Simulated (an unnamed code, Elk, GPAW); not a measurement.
Equation of state of Pb under LDA

```cif
data_structure
_symmetry_space_group_name_H-M 'P 1'
_symmetry_Int_Tables_number 1
_cell_length_a 4.8635
_cell_length_b 4.8635
_cell_length_c 4.8635
_cell_angle_alpha 60.000
_cell_angle_beta 60.000
_cell_angle_gamma 60.000
_cell_volume 81.34
loop_
_atom_site_label
_atom_site_type_symbol
_atom_site_fract_x
_atom_site_fract_y
_atom_site_fract_z
_atom_site_occupancy
Pb1 Pb 0.25000 0.25000 0.25000 1
Pb2 Pb 0.00000 0.00000 0.00000 1
```

This isn't the form of Pb at room conditions, which is fcc.

The cell was scaled at fixed shape and fractions and run with Elk, all-electron APW+lo, large basis; LDA, k mesh 7 × 7 × 7 on the cell of 2 atoms, fermi-dirac occupations of 0.05 eV, no spin polarisation, no spin-orbit coupling. Energies are those that the program minimises, any entropy of the smearing included. For a metal such a mesh isn't converged to the digits shown.

| V (Å³/atom) | energy over the lowest row (meV/atom) |
| --- | --- |
| 38.2318 | 7.793 |
| 39.0452 | 1.921 |
| 39.8587 | 0.000 |
| 40.6721 | 1.701 |
| 41.4855 | ? |
| 42.2990 | 13.936 |
| 43.1124 | 23.892 |

Q: Fit the third-order Birch-Murnaghan form, give V0, B0 and B′, and predict the energy left open.

A: With y = (V0/V)^(2/3), E = E0 + (9 V0 B0/16) [(y - 1)³ B′ + (y - 1)² (6 - 4y)]. Least squares through the rows shown give V0 = 39.8690 Å³/atom, E0 = 0.027 meV, B0 = 33.98 GPa (1 eV/Å³ = 160.218 GPa) and B′ = 5.11, with a largest miss of 0.027 meV. At V = 41.4855 the form with these constants gives 6.437 meV; the run gave 6.408 meV an atom. Other set-ups at this level, from all their volumes (Å³/atom, GPa): GPAW, the program's PAW data sets (release 1.2.1) made for this functional: V0 39.387, B0 34.35; the unnamed code, all-electron LAPW, scalar-relativistic: V0 39.796, B0 33.85.

The curve describes lead in the diamond structure, with a well-defined minimum under uniform scaling and a steeper rise on compression than on expansion. That asymmetry, expressed by the positive B′, reflects Pauli repulsion and the kinetic energy of the confined electrons growing faster than the bonding gained at shorter distances. The open fourfold network suits carbon, silicon and germanium, where s and p orbitals hybridise effectively. In lead, relativistic contraction lowers the 6s shell and leaves it largely inert, so bonding falls mainly to the 6p electrons and the directional sp³ framework loses its advantage over close packing.

The two all-electron volumes lie close together, while the PAW volume is smaller, probably through its data set's treatment of the core. The bulk moduli agree closely, although their order does not strictly follow that of the volumes. Because spin-orbit splitting of the 6p shell is large enough to alter the bonding, this agreement supports the consistency of the scalar-relativistic description rather than its accuracy for real lead.

Wall time of the runs with 2 atoms in the input: LDA equation of state in the unnamed code, 4.3 min on one thread of Intel Xeon at 2.5 GHz (Skylake/Cascade Lake), shared with other jobs. The unnamed code was a development build.
